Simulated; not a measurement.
A run of the program is set up as follows.

The input input.yaml:

```yaml
crystal:
  lattice:
    - [3.9924001523, 0.0, 0.0]
    - [-1.9962000762, 3.457519954, 0.0]
    - [0.0, 0.0, 7.03236271]
  atoms:
    - { symbol: Hf, position: [0.0, 0.0, 0.0] }
    - { symbol: Te, position: [0.6666666667, 0.3333333333, 0.75269935] }
    - { symbol: Te, position: [0.3333333333, 0.6666666667, 0.24730065] }
hamiltonian:
  xc: pbesol
  pseudopotentials: { kind: paw }
kpoints:
  mp_grid: { grid: [8, 8, 4] }
  band_path:
    path:
      - [[0.0, 0.0, 0.0], [0.5, 0.0, 0.0], [0.3333333333, 0.3333333333, 0.0], [0.0, 0.0, 0.0], [0.0, 0.0, 0.5], [0.5, 0.0, 0.5], [0.3333333333, 0.3333333333, 0.5], [0.0, 0.0, 0.5]]
      - [[0.5, 0.0, 0.5], [0.5, 0.0, 0.0]]
      - [[0.3333333333, 0.3333333333, 0.0], [0.3333333333, 0.3333333333, 0.5]]
    npoints: 14
scf:
  occupations: { method: fermi_dirac, width: 0.05 }
  n_extra_bands: 7
output:
  forces: true
  stress: true
  eigenvalues: true
  fatbands: false
```

Potentials or basis: built-in PAW.

The run is started by

```sh
$ dft run input.yaml --threads 2 --pin off --max-ram 5632MiB --backend cpu --events-out ev --progress --plain --runs-dir out
```

**Question.** Estimate the pressure.

**Answer.** -2.0 GPa.

**Question.** What does it give for the band gap on the k mesh?

**Answer.** None (metal or under the smearing width).

Forces in eV/Å, atoms in the order of the input:
```
Hf   0.000  0.000  0.000
Te   0.000  0.000  0.009
Te   0.000  0.000 -0.009
```

Caveat: spin-orbit coupling is left out, which moves the levels of the heavy elements; this functional lacks dispersion, which binds the layers, so the pressure and a relaxed spacing across them are unreliable; the PAW data sets come from PBE, with cores solved anew for the run's functional, which leaves a small shift of forces and pressure.

Cost: the PBEsol band structure behind this (3 atoms in its input) needed 7.7 s on 2 threads of Intel Xeon at 2.7 GHz, with a peak memory of 0.51 GiB. The host was shared with other jobs. The program was a development build.
